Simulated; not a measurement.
Compressing CaZn2N2: a fit and a missing row

CaZn2N2, P-3m1, a = 3.472 Å, c = 6.043 Å. The structure is a Materials Project entry; whether it is the stable form wasn't checked. The program: PBE, PAW, 420 eV, Γ-centred 9×9×6 mesh on 5 atoms, Gaussian smearing 0.02 eV; no spin polarisation. Shape and atoms are relaxed at each volume; pressure is positive in compression.

```
V (Å³/atom) P (GPa)
     11.102        ?
     11.481    13.90
     11.859     8.49
     12.238     3.90
     12.616     0.00
     12.995    -3.31
     13.373    -6.12
     13.878    -9.21
```

**Question.** Take V0 = 12.616 Å³/atom, fit the third-order Birch–Murnaghan form to the other rows, and predict the missing pressure.

**Answer.** With the Eulerian strain f = ½[(V0/V)^(2/3) − 1] and y = P/[3f(1 + 2f)^(5/2)], the form is the line y = B0 + 1.5 B0 (B0′ − 4) f. Rows (f, y): 0.03243, 122.1; 0.02106, 121.2; 0.01024, 120.7; -0.00977, 118.6; -0.01905, 118.0; -0.03079, 116.9. Means f = 0.0006867, y = 119.58; Σ(Δf)² = 0.003004, ΣΔfΔy = 0.2495; the slope is their ratio. y = 119.5 + 83.06 f GPa, so B0 = 119.5 GPa and B0′ = 4 + 2 × (83.06)/(3 × 119.5) = 4.46. At V = 11.102, f = 0.04448, y = 123.19 and P = 20.34 GPa. The run gave 20.28 GPa, so the fit is 0.06 GPa too high, a small miss on the scale of the series.

Wall time of the runs with 5 atoms in the input, where recorded: PBE fixed-volume relaxation (7 runs), 16 to 20 s each on one thread (processor not recorded); PBE cell relaxation, 46 s on 2 threads of Arm Neoverse V1. The times give a sense of scale, and aren't a controlled comparison. Some hosts were shared, so the times are rough. The program was a development build.
